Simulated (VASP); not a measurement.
# SiO2 (P3_221) in VASP: a series of runs

One crystal, SiO2, is run at these levels: PBE, LDA, PBE+D3(BJ); tasks: relaxation of cell and atoms.

All numbers are computed with VASP 6.6.1; they aren't measurements. Logs are shortened: lines on timing, memory, paths and dates and some standing lists are left out, and cuts for length are marked.

### 1 The crystal as given

The structure is trigonal, space group P3_221 (No. 154). Conventional cell: a = 4.917 Å, b = 4.917 Å, c = 5.432 Å, α = 90.00°, β = 90.00°, γ = 120.00°. Around Si (site symmetry 2) lie 4 O at 1.61 to 1.62 Å. Around O (site symmetry 1) lie 2 Si at 1.61 to 1.62 Å.

The cell comes from a database or a generator and needn't be the stable form of this composition.

### 2 Relaxation of cell and atoms, PBE, target pressure 2 GPa, at which the enthalpy is minimised

INCAR reads:

```
SYSTEM = SiO2
ALGO = Normal
EDIFF = 1E-6
EDIFFG = -0.01
ENCUT = 600
GGA = PE
IBRION = 2
ISIF = 3
ISMEAR = -1
LASPH = .TRUE.
LCHARG = .FALSE.
LREAL = .FALSE.
LWAVE = .FALSE.
NELM = 60
NSW = 40
PREC = Accurate
PSTRESS = 20
SIGMA = 0.05
```

KPOINTS reads:

```
k-points
0
G
  5 5 4
  0 0 0
```

POSCAR reads:

```
SiO2
1.0
    4.9165578074      0.0000000000      0.0000000000
   -2.4582789037      4.2578639604      0.0000000000
    0.0000000000      0.0000000000      5.4316252501
Si O
3 6
Direct
    0.4687982300      0.0000000000      0.6666666667
    0.5312017700      0.5312017700      0.0000000000
    0.0000000000      0.4687982300      0.3333333333
    0.7314397900      0.1445383600      0.4521804000
    0.8554616400      0.5869014300      0.1188470667
    0.4130985700      0.2685602100      0.7855137333
    0.2685602100      0.4130985700      0.2144862667
    0.5869014300      0.8554616400      0.8811529333
    0.1445383600      0.7314397900      0.5478196000
```

Potentials or basis: VASP PAW PBE potentials, release 64 (Si, O).

On the command line:

```
$ cat potpaw_PBE.64/Si/POTCAR potpaw_PBE.64/O/POTCAR > POTCAR
$ mpirun -np 1 vasp_std > vasp.out
```

OUTCAR:

```text
SYSTEM = SiO2
   EDIFF = 1E-6
   EDIFFG = -0.01
   ENCUT = 600
   GGA = PE
   IBRION = 2
   ISIF = 3
   ISMEAR = -1
   LASPH = .TRUE.
   LREAL = .FALSE.
   NELM = 60
   NSW = 40
   PREC = Accurate
   PSTRESS = 20

 ion  position               nearest neighbor table
   1  0.469  0.000  0.667-   6 1.61   9 1.61   8 1.62   4 1.62   2 3.06   2 3.06   3 3.06   3 3.06

   2  0.531  0.531  0.000-   5 1.61   8 1.61   7 1.62   6 1.62   3 3.06   3 3.06   1 3.06   1 3.06

   3  0.000  0.469  0.333-   7 1.61   4 1.61   5 1.62   9 1.62   2 3.06   2 3.06   1 3.06   1 3.06

   4  0.731  0.145  0.452-   3 1.61   1 1.62
   5  0.855  0.587  0.119-   2 1.61   3 1.62
   6  0.413  0.269  0.786-   1 1.61   2 1.62
   7  0.269  0.413  0.214-   3 1.61   2 1.62
   8  0.587  0.855  0.881-   2 1.61   1 1.62
   9  0.145  0.731  0.548-   1 1.61   3 1.62

  LATTYP: Found a hexagonal cell.
 ALAT       =     4.9165578074
 C/A-ratio  =     1.1047617994

  Lattice vectors:

 A1 = (   4.9165578074,   0.0000000000,   0.0000000000)
 A2 = (  -2.4582789037,   4.2578639604,   0.0000000000)
 A3 = (   0.0000000000,   0.0000000000,   5.4316252501)

Analysis of symmetry for initial positions (statically):
=====================================================================
 Subroutine PRICEL returns:
 Original cell was already a primitive cell.

 Routine SETGRP: Setting up the symmetry group for a
 hexagonal supercell.

 Subroutine GETGRP returns: Found  6 space group operations
 (whereof  2 operations were pure point group operations)
 out of a pool of 24 trial point group operations.

The static configuration has the point symmetry C_2 .
 The point group associated with its full space group is D_3 .

Analysis of symmetry for dynamics (positions and initial velocities):
=====================================================================
 Subroutine PRICEL returns:
 Original cell was already a primitive cell.

 Routine SETGRP: Setting up the symmetry group for a
 hexagonal supercell.

 Subroutine GETGRP returns: Found  6 space group operations
 (whereof  2 operations were pure point group operations)
 out of a pool of 24 trial point group operations.

The dynamic configuration has the point symmetry C_2 .
 The point group associated with its full space group is D_3 .

 Subroutine INISYM returns: Found  6 space group operations
 (whereof  2 operations are pure point group operations),
 and found     1 'primitive' translations

----------------------------------------------------------------------------------------

                                     Primitive cell

[... 112 lines left out ...]
   EFERMI_NEDOS =   21; number of points for ismear=-14 and -15
   IALGO  =     38    algorithm
   IMIX   =      4    mixing-type and parameters
     AMIX     =   0.40;   BMIX     =  1.00
     AMIX_MAG =   1.60;   BMIX_MAG =  1.00
  volume/ion in A,a.u.               =      12.63        85.26
  Fermi-wavevector in a.u.,A,eV,Ry     =   1.228083  2.320740 20.520137  1.508187
  Thomas-Fermi vector in A             =   2.363022
   LORBIT       =      0    0 simple, 1 ext, 2 COOP (PROOUT), +10 PAW based schemes
   GGA     = PE    functional components
   LHFCALC =     F    Hartree Fock is set to
   AEXX    =    0.0000 exact exchange contribution
   IVDW    =     0    specifies the selected vdW correction
   LEPSILON=     F    determine dielectric tensor
   LRPA    =     F    only Hartree local field effects (RPA)
 conjugate gradient relaxation of ions
 non-spin polarized calculation
  energy-cutoff  :      600.00
  volume of cell :      113.71
 maximum number of plane-waves:      3816
 NGX is ok and might be reduce to    40
   NGX = 19   NGY = 19   NGZ = 21

--------------------------------------- Ionic step        1  -------------------------------------------

 number of electron      48.0000009 magnetization

 Free energy of the ion-electron system (eV)
  ---------------------------------------------------
  ext. energy  EPLUGINS =         0.00000000
  ---------------------------------------------------
  free energy    TOTEN  =       -71.08600673 eV

  energy without entropy =      -71.08600673  energy(sigma->0) =      -71.08600673

------------------------ aborting loop because EDIFF is reached ----------------------------------------

  FORCE on cell =-STRESS in cart. coord.  units (eV):
  Direction    XX          YY          ZZ          XY          YZ          ZX
  --------------------------------------------------------------------------------------
  -------------------------------------------------------------------------------------
  Total        3.9047401      3.9047401      3.7911576      0.0000000      0.0000000      0.0000000
  in kB       55.0199232     55.0199232     53.4194840      0.0000000      0.0000000      0.0000000
  external PRESSURE =      34.4864435 kB  Pullay stress =      20.0000000 kB
[... 32 lines left out ...]
--------------------------------------- Ionic step        2  -------------------------------------------

 number of electron      47.9999997 magnetization

 E-fermi :   1.9314     XC(G=0):  -9.0336

 val. band max:        0.7555233580   @ k =   0.4000   0.2000   0.0000
 cond. band min:       6.3636233164   @ k =   0.0000   0.0000   0.0000
 fundamental gap:      5.6080999584
 Fermi energy:         1.9314395402

 k-point     1 :       0.0000    0.0000    0.0000
  band No.  band energies     occupation
      1     -18.3936      2.00000
      2     -16.9653      2.00000
      3     -16.9653      2.00000
      4     -16.3415      2.00000
      5     -16.3415      2.00000
      6     -16.3413      2.00000
[... 618 lines left out ...]
  energy  without entropy=      -71.1322186916  energy(sigma->0) =      -71.13221869

  enthalpy is  TOTEN    =       -69.6901880404 eV   P V=        1.4420306513

[... ionic steps 4 to 21 ...]

--------------------------------------- Ionic step       22  -------------------------------------------

 number of electron      47.9999982 magnetization

------------------------ aborting loop because EDIFF is reached ----------------------------------------
[... 85 lines left out ...]
--------------------------------------- Ionic step       24  -------------------------------------------

 number of electron      47.9999982 magnetization

 Free energy of the ion-electron system (eV)
  ---------------------------------------------------
  ext. energy  EPLUGINS =         0.00000000
  ---------------------------------------------------
  free energy    TOTEN  =       -71.11595204 eV

  energy without entropy =      -71.11595204  energy(sigma->0) =      -71.11595204

 E-fermi :   2.2028     XC(G=0):  -9.2137

 val. band max:        1.0414984071   @ k =   0.4000   0.2000   0.0000
 cond. band min:       6.8879058970   @ k =   0.0000   0.0000   0.0000
 fundamental gap:      5.8464074899
 Fermi energy:         2.2028336014

 k-point     1 :       0.0000    0.0000    0.0000
  band No.  band energies     occupation
      1     -18.2598      2.00000
      2     -16.7639      2.00000
      3     -16.7639      2.00000
      4     -16.1184      2.00000
      5     -16.1167      2.00000
      6     -16.1167      2.00000
[... 573 lines left out ...]
  energy  without entropy=      -71.1159520378  energy(sigma->0) =      -71.11595204

  enthalpy is  TOTEN    =       -69.6947591049 eV   P V=        1.4211929329

 reached required accuracy - stopping structural energy minimisation
```

OSZICAR:

```text
N       E                     dE             d eps       ncg     rms          rms(c)
DAV:   1     0.337126826598E+03    0.33713E+03   -0.27719E+04   986   0.171E+03
DAV:   2    -0.587715270972E+02   -0.39590E+03   -0.38581E+03  1305   0.364E+02
DAV:   3    -0.802789716792E+02   -0.21507E+02   -0.21443E+02  1151   0.941E+01
[... 179 lines left out ...]
DAV:   1    -0.711159676979E+02    0.17154E-03   -0.17117E-02   986   0.937E-01    0.484E-02
DAV:   2    -0.711159633484E+02    0.43495E-05   -0.36618E-04  1151   0.127E-01    0.224E-02
DAV:   3    -0.711159536671E+02    0.96813E-05   -0.13521E-05  1141   0.279E-02    0.957E-03
DAV:   4    -0.711159518922E+02    0.17750E-05   -0.53530E-06  1146   0.171E-02    0.180E-03
DAV:   5    -0.711159520378E+02   -0.14566E-06   -0.51166E-07   673   0.519E-03
  24 F= -.69694759E+02 E0= -.69694759E+02  d E =-.962873E-04
```

It took 24 min on 1 thread of AMD EPYC, shared host; peak memory 0.25 GiB.

Results:

- Free energy: -71.1160 eV
- Relaxed volume: 12.65 Å³/atom
- Relaxed cell: a = 4.923 Å, b = 4.923 Å, c = 5.424 Å, α = 90.00°, β = 90.00°, γ = 120.00°
- Space group after relaxing (to 0.05 Å): P3_221 (No. 154)
- Energy change on relaxing (the enthalpy is what falls): -3.3 meV/atom
- Ionic steps: 24
- Pressure after relaxing: 2.0 GPa
- Largest force after relaxing: 0.008 eV/Å
- Band gap on the k mesh: 5.85 eV, indirect (least direct gap 6.12 eV)

Forces in eV/Å, atoms in the order of the input:
```
Si   0.008  0.000  0.000
Si  -0.004 -0.007  0.000
Si  -0.004  0.007  0.000
O    0.004 -0.003 -0.002
O    0.001  0.005 -0.002
O   -0.004 -0.002 -0.002
O    0.001 -0.005  0.002
O    0.004  0.003  0.002
O   -0.004  0.002  0.002
```

Stress tensor (GPa, compression positive):
```
1.93 0.00 0.00
0.00 1.93 0.00
0.00 0.00 2.01
```

The path:
```
step  energy change (eV)  largest force (eV/Å)  pressure (GPa)  volume (Å³)
   1              0.0000                0.2753            5.45       113.71
   2             -0.0300                0.2774           -3.00       118.24
   3             -0.0462                0.0488            1.84       115.52
   4             -0.0458                0.0527            1.92       115.48
   5             -0.0449                0.0390            1.94       115.36
   6             -0.0430                0.0533            1.99       115.17
   7             -0.0424                0.0552            1.97       115.10
   8             -0.0426                0.0427            1.97       115.11
   9             -0.0420                0.0457            1.95       115.05
  10             -0.0402                0.0548            1.89       114.87
  11             -0.0359                0.0736            1.76       114.51
  12             -0.0376                0.0667            1.81       114.64
  13             -0.0367                0.0405            1.88       114.55
  14             -0.0348                0.0610            2.02       114.38
  15             -0.0341                0.0486            2.07       114.30
  16             -0.0318                0.0226            2.26       114.08
  17             -0.0261                0.0772            2.64       113.64
  18             -0.0300                0.0334            2.39       113.93
  19             -0.0302                0.0285            2.33       113.92
  20             -0.0303                0.0192            2.16       113.90
  21             -0.0297                0.0394            1.81       113.85
  22             -0.0302                0.0168            1.98       113.88
  23             -0.0301                0.0147            1.98       113.87
  24             -0.0299                0.0083            1.96       113.85
```

Final structure:
```yaml
crystal:
  lattice:
    - [4.92296, 0.00000, 0.00000]
    - [-2.46148, 4.26341, 0.00000]
    - [0.00000, 0.00000, 5.42439]
  atoms:
    - { symbol: Si, position: [0.46641, 0.00000, 0.66667] }
    - { symbol: Si, position: [0.53359, 0.53359, 0.00000] }
    - { symbol: Si, position: [0.00000, 0.46641, 0.33333] }
    - { symbol: O, position: [0.72686, 0.13768, 0.44738] }
    - { symbol: O, position: [0.86232, 0.58918, 0.11405] }
    - { symbol: O, position: [0.41082, 0.27314, 0.78071] }
    - { symbol: O, position: [0.27314, 0.41082, 0.21929] }
    - { symbol: O, position: [0.58918, 0.86232, 0.88595] }
    - { symbol: O, position: [0.13768, 0.72686, 0.55262] }
```

Caveat: the cell is relaxed towards a set pressure, so the enthalpy falls and the energy may rise; an odd mesh through Γ misses points on the zone boundary, where band edges often lie.

### 3 Relaxation of cell and atoms, PBE, target pressure 5 GPa, at which the enthalpy is minimised

INCAR: that of step 2 with these lines changed.

```diff
@@ -16,3 +16,3 @@
 PREC = Accurate
-PSTRESS = 20
+PSTRESS = 50
 SIGMA = 0.05
```

KPOINTS is that of step 2.

POSCAR is that of step 2.

Potentials or basis: VASP PAW PBE potentials, release 64 (Si, O).

On the command line:

```
$ cat potpaw_PBE.64/Si/POTCAR potpaw_PBE.64/O/POTCAR > POTCAR
$ mpirun -np 1 vasp_std > vasp.out
```

Run time: 24 min. Hardware: 1 thread of AMD EPYC, shared host; peak memory 0.25 GiB.

The run converged. Its results:

* Free energy: -70.9741 eV
* Relaxed volume: 11.89 Å³/atom
* Relaxed cell: a = 4.807 Å, b = 4.807 Å, c = 5.347 Å, α = 90.00°, β = 90.00°, γ = 120.00°
* Space group after relaxing (to 0.05 Å): P3_221 (No. 154)
* Energy change on relaxing (the enthalpy is what falls): +12.4 meV/atom
* Ionic steps: 28
* Pressure after relaxing: 5.0 GPa
* Largest force after relaxing: 0.008 eV/Å
* Band gap on the k mesh: 6.03 eV, indirect (least direct gap 6.24 eV)

Forces on the atoms (eV/Å):
```
Si   0.003  0.000  0.000
Si  -0.002 -0.003  0.000
Si  -0.002  0.003  0.000
O    0.000 -0.008 -0.002
O    0.006  0.004 -0.002
O   -0.007  0.003 -0.002
O    0.006 -0.004  0.002
O    0.000  0.008  0.002
O   -0.007 -0.003  0.002
```

The path:
| step | energy change (eV) | largest force (eV/Å) | pressure (GPa) | volume (Å³) |
| --- | --- | --- | --- | --- |
| 1 | 0.0000 | 0.2753 | 5.45 | 113.71 |
| 2 | -0.0298 | 0.0849 | 3.19 | 114.29 |
| 3 | -0.0294 | 0.0887 | 3.24 | 114.28 |
| 4 | -0.0192 | 0.0867 | 3.63 | 113.64 |
| 5 | 0.0257 | 0.1803 | 4.81 | 111.72 |
| 6 | 0.0359 | 0.2030 | 5.02 | 111.39 |
| 7 | 0.0433 | 0.2590 | 5.20 | 110.94 |
| 8 | 0.0553 | 0.4454 | 5.39 | 110.49 |
| 9 | 0.0561 | 0.4338 | 5.40 | 110.39 |
| 10 | 0.0584 | 0.3999 | 5.40 | 110.12 |
| 11 | 0.0643 | 0.3315 | 5.37 | 109.57 |
| 12 | 0.0808 | 0.1921 | 5.26 | 108.48 |
| 13 | 0.1373 | 0.0916 | 4.84 | 106.32 |
| 14 | 0.1214 | 0.0939 | 4.94 | 106.81 |
| 15 | 0.1236 | 0.0905 | 4.93 | 106.74 |
| 16 | 0.1226 | 0.0721 | 5.04 | 106.74 |
| 17 | 0.1219 | 0.1266 | 5.20 | 106.75 |
| 18 | 0.1203 | 0.0926 | 5.19 | 106.78 |
| 19 | 0.1164 | 0.0202 | 5.18 | 106.88 |
| 20 | 0.1161 | 0.0197 | 5.18 | 106.89 |
| 21 | 0.1144 | 0.0152 | 5.08 | 106.94 |
| 22 | 0.1123 | 0.0163 | 4.94 | 107.01 |
| 23 | 0.1121 | 0.0126 | 4.94 | 107.01 |
| 24 | 0.1117 | 0.0127 | 4.95 | 107.02 |
| 25 | 0.1111 | 0.0250 | 4.96 | 107.04 |
| 26 | 0.1114 | 0.0158 | 4.95 | 107.03 |
| 27 | 0.1122 | 0.0155 | 5.00 | 107.00 |
| 28 | 0.1119 | 0.0080 | 4.99 | 107.01 |

Final structure:
```
CELL_PARAMETERS angstrom
4.80715 0.00000 0.00000
-2.40358 4.16312 0.00000
0.00000 0.00000 5.34715
ATOMIC_POSITIONS crystal
Si 0.45763 0.00000 0.66667
Si 0.54237 0.54237 0.00000
Si 0.00000 0.45763 0.33333
O 0.71275 0.11805 0.43656
O 0.88195 0.59470 0.10322
O 0.40530 0.28725 0.76989
O 0.28725 0.40530 0.23011
O 0.59470 0.88195 0.89678
O 0.11805 0.71275 0.56344
```

Levels at points of the mesh, in eV from the valence-band top:
```csv
k point,band 22,band 23,band 24,band 25,band 26,band 27
"(0.00, 0.00, 0.00)",-1.04,-0.21,-0.21,6.03,9.28,9.28
"(0.00, 0.00, 0.50)",-0.40,-0.40,-0.05,8.06,8.06,9.27
```

Caveat: the cell is relaxed towards a set pressure, so the enthalpy falls and the energy may rise; an odd mesh through Γ misses points on the zone boundary, where band edges often lie.

### 4 Relaxation of cell and atoms, LDA

INCAR reads:

```
  ALGO = Fast
  EDIFF = 1E-7
  EDIFFG = -0.01
  ENCUT = 600
  IBRION = 2
  ISIF = 3
  ISMEAR = 0
  KPAR = 4
  LASPH = True
  LCHARG = False
  LREAL = False
  LWAVE = False
  NELM = 60
  NSW = 40
  PREC = Accurate
  SIGMA = 0.02
```

KPOINTS reads:

```
k-points
0
Gamma
  6 6 4
```

POSCAR is that of step 3.

Potentials or basis: VASP PAW LDA potentials, release 64 (Si, O).

On the command line:

```
$ cat potpaw_LDA.64/Si/POTCAR potpaw_LDA.64/O/POTCAR > POTCAR
$ mpirun -np 4 vasp_std > vasp.out
```

Run time: 5.5 min. Hardware: 4 MPI ranks of Intel Xeon Platinum 8259CL at 2.50GHz (Skylake/Cascade Lake), shared host; peak memory 0.25 GiB.

Results (log left out):

* Free energy: -77.9445 eV
* Relaxed volume: 12.18 Å³/atom
* Relaxed cell: a = 4.860 Å, b = 4.860 Å, c = 5.358 Å, α = 90.00°, β = 90.00°, γ = 120.00°
* Space group after relaxing (to 0.05 Å): P3_221 (No. 154)
* Energy gained by relaxing: 1.7 meV/atom
* Ionic steps: 25
* Pressure after relaxing: 0.0 GPa
* Largest force after relaxing: 0.009 eV/Å
* Band gap on the k mesh: 5.83 eV, indirect (least direct gap 6.12 eV)

Forces in eV/Å, atoms in the order of the input:
```
Si   0.003  0.000  0.000
Si  -0.001 -0.002  0.000
Si  -0.001  0.002  0.000
O    0.003 -0.005  0.007
O    0.003  0.005  0.007
O   -0.006  0.000  0.007
O    0.003 -0.005 -0.007
O    0.003  0.005 -0.007
O   -0.006  0.000 -0.007
```

The path:
```
step  energy change (eV)  largest force (eV/Å)  pressure (GPa)  volume (Å³)
   1              0.0000                0.0386           -1.59       113.71
   2              0.0042                0.1897            2.21       111.65
   3             -0.0045                0.0588           -0.04       112.84
   4             -0.0053                0.0487           -0.04       112.71
   5             -0.0067                0.0676           -0.03       112.32
   6             -0.0071                0.0800           -0.03       112.22
   7             -0.0071                0.0853           -0.03       112.22
   8             -0.0074                0.0875           -0.03       112.15
   9             -0.0084                0.0940           -0.04       111.95
  10             -0.0100                0.1074           -0.06       111.54
  11             -0.0116                0.1354           -0.12       110.73
  12             -0.0123                0.0945           -0.11       110.63
  13             -0.0132                0.0363           -0.09       110.37
  14             -0.0132                0.0483           -0.07       110.32
  15             -0.0134                0.0459           -0.04       110.28
  16             -0.0138                0.0398            0.05       110.14
  17             -0.0144                0.0330            0.22       109.87
  18             -0.0144                0.0464            0.56       109.32
  19             -0.0146                0.0362            0.40       109.59
  20             -0.0150                0.0136            0.12       109.62
  21             -0.0150                0.0198            0.03       109.63
  22             -0.0150                0.0141           -0.05       109.64
  23             -0.0150                0.0132           -0.05       109.64
  24             -0.0151                0.0118           -0.04       109.63
  25             -0.0151                0.0086            0.02       109.58
```

Final structure:
```
Si O
1.0
     4.85953    0.00000    0.00000
    -2.42976    4.20847    0.00000
     0.00000    0.00000    5.35808
Si O
3 6
Cartesian
  2.2515 0.0000 3.5721
  1.3040 2.2586 0.0000
  -1.1258 1.9499 1.7860
  3.1845 0.5584 2.3785
  2.7837 2.4786 0.5925
  1.3211 1.1714 4.1646
  0.3539 1.7298 1.1935
  0.7547 3.6500 4.7656
  -1.1086 3.0371 2.9795
```

Levels at points of the mesh, in eV from the valence-band top:
| k point | band 22 | band 23 | band 24 | band 25 | band 26 | band 27 |
| --- | --- | --- | --- | --- | --- | --- |
| (0.00, 0.00, 0.00) | -0.89 | -0.29 | -0.29 | 5.83 | 9.03 | 9.03 |
| (0.50, 0.00, 0.00) | -0.72 | -0.28 | -0.05 | 8.17 | 8.87 | 9.40 |
| (0.00, 0.00, 0.50) | -0.31 | -0.31 | -0.07 | 7.82 | 7.82 | 8.80 |
| (0.50, 0.00, 0.50) | -0.90 | -0.59 | -0.16 | 8.82 | 9.27 | 9.42 |

(Continued in part 2 of 2.)
